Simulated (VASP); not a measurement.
The system is MgO2.

```
CELL_PARAMETERS angstrom
4.82861 0.00000 0.00000
0.00000 4.82861 0.00000
0.00000 0.00000 4.82861
ATOMIC_POSITIONS crystal
Mg 0.00000 0.00000 0.00000
Mg 0.50000 0.00000 0.50000
Mg 0.50000 0.50000 0.00000
Mg 0.00000 0.50000 0.50000
O 0.58942 0.91058 0.08942
O 0.91058 0.08942 0.58942
O 0.08942 0.58942 0.91058
O 0.41058 0.41058 0.41058
O 0.58942 0.58942 0.58942
O 0.91058 0.41058 0.08942
O 0.08942 0.91058 0.41058
O 0.41058 0.08942 0.91058
```

The cell is a database's computed one.

```yaml
Program: VASP 6.6.1
Task: relaxation of cell and atoms
Functional: PBE
Potentials_or_basis: VASP PAW PBE potentials, release 64 (Mg, O)
Cutoff: 600 eV
k_mesh: 6 × 6 × 6
Occupations: fermi-dirac, width 0.05 eV
Spin: no spin polarisation
```

At the start: pressure 5.0 GPa; volume 9.38 Å³/atom.

Question: How do energy, volume and symmetry change on relaxing?

Answer: Over 5 steps the energy falls by 5.1 meV/atom and the volume is 9.72 Å³/atom (+3.6 %); space group Pa-3 (No. 205, to 0.05 Å).

The path:
```tsv
step	energy change (eV)	largest force (eV/Å)	pressure (GPa)	volume (Å³)
1	0.0000	0.0733	5.03	112.58
2	-0.0475	0.3451	-1.41	117.45
3	-0.0548	0.2390	0.23	116.11
4	-0.0580	0.1741	-0.13	117.01
5	-0.0611	0.0001	0.03	116.64
```

Final structure:
```xyz
12
Lattice="4.8860 0.0000 0.0000 0.0000 4.8860 0.0000 0.0000 0.0000 4.8860" Properties=species:S:1:pos:R:3 pbc="T T T"
Mg    0.0000    0.0000    0.0000
Mg    2.4430    0.0000    2.4430
Mg    2.4430    2.4430    0.0000
Mg    0.0000    2.4430    2.4430
O     2.8779    4.4511    0.4349
O     4.4511    0.4349    2.8779
O     0.4349    2.8779    4.4511
O     2.0081    2.0081    2.0081
O     2.8779    2.8779    2.8779
O     4.4511    2.0081    0.4349
O     0.4349    4.4511    2.0081
O     2.0081    0.4349    4.4511
```

Timing: the PBE cell relaxation behind this (12 atoms in its input) took 3.9 min on one MPI rank of Intel Xeon 6975P-C (Granite Rapids). Launch command: `mpirun -np 1 vasp_std > vasp.out`. The host was shared with other jobs, which can slow a run.
